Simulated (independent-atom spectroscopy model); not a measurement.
**Ag₂HgS₂: ion backscattering**

Material: Ag₂HgS₂, density 7.847 g/cm³ (from a cell in the Crystallography Open Database). Simulated ion backscattering from a thin film (Rutherford cross sections with L'Ecuyer screening, mean atomic weights, no energy loss or resonances); ideal resolution, and atoms about as light as the ion give no peak.

Conditions: 2 MeV ⁴He ions, scattering angle 170°.

```tsv
energy (keV)	assignment	relative intensity	kinematic factor	cross section (b/sr)
1215	S	7.9	0.6076	0.326
1726	Ag	69.5	0.8630	2.87
1848	Hg	100.0	0.9238	8.27
```

Problem. How do the shares of the listed intensity compare with the atomic fractions?

Solution. Hg: 56.4 % of the intensity, 20.0 % of the atoms; Ag: 39.2 % of the intensity, 40.0 % of the atoms; S: 4.4 % of the intensity, 40.0 % of the atoms. The Rutherford cross section grows roughly as Z².
